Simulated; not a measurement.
MnAu (P4/mmm): the held moment from field and pressure

```
Mn Au
1.0
     3.18872    0.00000    0.00000
     0.00000    3.18872    0.00000
     0.00000    0.00000    3.30986
Mn Au
1 1
Direct
  0.50000 0.50000 0.50000
  0.00000 0.00000 0.00000
```

The geometry is a structure from the Materials Project, held fixed and not relaxed.

Functional, mesh and filling: PBE, 10×10×10 k mesh, Fermi–Dirac smearing of 0.03 eV. PAW means the program on its default frozen-core files. Site moments are integrated in spheres about the atoms. Start moments (μB): Mn1 4.

The free run ends with 4.19 μB per cell. Further runs hold the cell's moment M by two Fermi levels; B is half their difference over μB, positive where the field raises M. Some of them:

```json
{"M (μB/cell)": "3.77", "B (T)": "-5611", "ΔF over the free run (meV/cell)": "59.3", "pressure (GPa)": "-3.7"}
{"M (μB/cell)": "5.24", "B (T)": "20697", "ΔF over the free run (meV/cell)": "609.7", "pressure (GPa)": "7.2"}
{"M (μB/cell)": "6.29", "B (T)": "46698", "ΔF over the free run (meV/cell)": "2670.1", "pressure (GPa)": "20.8"}
```

**Question.** Another run of the series gave B (T) = -11420, ΔF over the free run (meV/cell) = 611.2, pressure (GPa) = -9.6. Which moment was held?
A. 4.61
B. 1.38
C. 2.81

**Answer.** C. M (μB/cell) = 2.81.

**Question.** Another run of the series gave B (T) = 7747, ΔF over the free run (meV/cell) = 102.8, pressure (GPa) = 1.8. Which moment was held?
A. 1.38
B. 4.61
C. 2.81

**Answer.** B. M (μB/cell) = 4.61.

The whole series:

```csv
M (μB/cell),B (T),ΔF over the free run (meV/cell),pressure (GPa)
1.38,-5489,1347.5,-15.7
2.81,-11420,611.2,-9.6
3.77,-5611,59.3,-3.7
4.61,7747,102.8,1.8
5.24,20697,609.7,7.2
6.29,46698,2670.1,20.8
```

The runs typed with the search for lower states off end where their start leads. Spin–orbit coupling is left out although heavy atoms are present. These are results for the start and cell typed. The real compound can order otherwise, in a larger cell, or not at all, since semilocal functionals at zero temperature often overstate magnetism.

Run times: 7 timed runs behind this (inputs of 2 atoms) took 16 to 22 s of wall time each (median 19 s), on one thread of Arm Neoverse V1. Launch command: `dft run input.yaml --threads 1 --pin off --max-ram 3072MiB --backend cpu --events-out ev --progress --plain --runs-dir out`. The hosts were shared with other jobs. The program was a development build.
